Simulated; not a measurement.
Crystal: MnIr.

```
CELL_PARAMETERS angstrom
2.72590 0.00000 0.00000
0.00000 2.72590 0.00000
0.00000 0.00000 3.64300
ATOMIC_POSITIONS crystal
Ir 0.00000 0.00000 0.00000
Mn 0.50000 0.50000 0.50000
```

Base run:

| Item | Value |
| --- | --- |
| Program | unnamed code |
| Functional | PBEsol |
| Potentials or basis | built-in PAW |
| Cutoff | 420 eV (not typed: the program's choice for these potentials) |
| k mesh | 8 × 8 × 6 |
| Occupations | fermi-dirac, width 0.05 eV |
| Spin | collinear spin, ferromagnetic start |
| Starting moments | [0.6, 4.0] μB |
| Fixed moment | 4.6 μB |

Its results: pressure 10.0 GPa; site moments Ir +0.73; Mn +3.60 μB.

Question: The run is repeated on the same cell with these changes: fixed moment from 4.6 μB to 2.3 μB; moments at the start from [0.6, 4.0] to [0.3, 2.0]. What comes out?

Answer: Pressure -13.3 GPa; site moments Ir -0.10; Mn +2.38 μB.

Caveats: the total moment is fixed, so each spin has its own Fermi level; the PAW data sets come from PBE, with cores solved anew for the run's functional, which leaves a small shift of forces and pressure; the thresholds are loose for stress.

Run times: of two timed runs behind this (PBEsol single point; inputs of 2 atoms), the shorter took 3 s of wall time and the longer 3.7 s, on 2 threads of Arm Neoverse V2. The hosts were shared, so the times are rough. The program was a development build.
